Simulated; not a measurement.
SrPb3: frozen-core PAW against all-electron methods

```
Sr Pb
1.0
     4.88803    0.00000    0.00000
     0.00000    4.88803    0.00000
     0.00000    0.00000    4.95709
Sr Pb
1 3
Direct
  0.00000 0.00000 0.00000
  0.50000 0.50000 0.00000
  0.00000 0.50000 0.50000
  0.50000 0.00000 0.50000
```

Atom numbers follow the list: Sr1, Pb2, Pb3, Pb4.

The conventional cell has a = 4.888 Å, b = 4.888 Å, c = 4.957 Å, α = 90.00°, β = 90.00°, γ = 90.00°. Around Sr (atom 1) lie 12 Pb at 3.46 to 3.48 Å. Pb (atom 2) is surrounded by 4 Sr at 3.46 Å and 8 Pb at 3.48 Å. Pb (atom 3) has 8 Pb at 3.46 to 3.48 Å and 4 Sr at 3.48 Å as nearest neighbours.

The cell comes from COD entry 1523141, which wasn't checked; take it as a given geometry. It is an old determination, and later ones may differ. The listed cell was then made from it by scaling, straining or moving an atom.

No spin–orbit coupling, which matters for the heavy atoms here.

Methods: DFT, LDA, PAW with the program's default frozen-core files, scalar-relativistic; DFT, LDA, all-electron PAW with datasets made for the crystal, scalar-relativistic; DFT, LDA, all-electron LAPW, scalar-relativistic.

For PAW: a Γ-centred 7×7×7 k mesh, Fermi–Dirac smearing of 0.03 eV, cutoff 420 eV, no spin polarisation; the PAW files were made with PBE, and the program remakes their frozen cores for this functional. The crystal-made all-electron datasets (AE datasets) take a cutoff of 260 eV at this cell. LAPW targets a basis error of 1 meV/atom. The runs share mesh, smearing and spin set-up. Plane-wave (PAW) pressures include the program's estimate of the Pulay term.

Stress and pressure are positive in compression.

The change that made this cell: volume scaled by 0.96.

No spin–orbit coupling: at heavy atoms the gradients can be off by tens of per cent for that reason.

In a metal, gradients converge slowly with the k mesh: the values move by tens of per cent from one mesh to another, at times in sign, so only the comparison on one mesh counts.

```
                                               quantity    PAW  AE datasets   LAPW
                                         pressure (GPa)  -0.95        -0.95  -0.95
                                        stress xx (GPa)  -0.84        -0.83  -0.83
                                        stress zz (GPa)  -1.17        -1.17  -1.17
largest principal field gradient Vzz at Pb2 (10²¹ V/m²)  30.06        29.82      –
largest principal field gradient Vzz at Pb3 (10²¹ V/m²)  27.03        26.81      –
```

PAW's pressure differs from the LAPW value by about 0.01 GPa or less.

Timing: 3 timed runs behind this (inputs of 4 atoms) took 15 s to 1.9 min of wall time each, on one thread of Arm Neoverse V1. Launch command: `dft run input.yaml --threads 1 --pin off --max-ram 4096MiB --backend cpu --events-out ev --progress --plain --runs-dir out`. The hosts were shared, so the times are rough. The program was a development build.
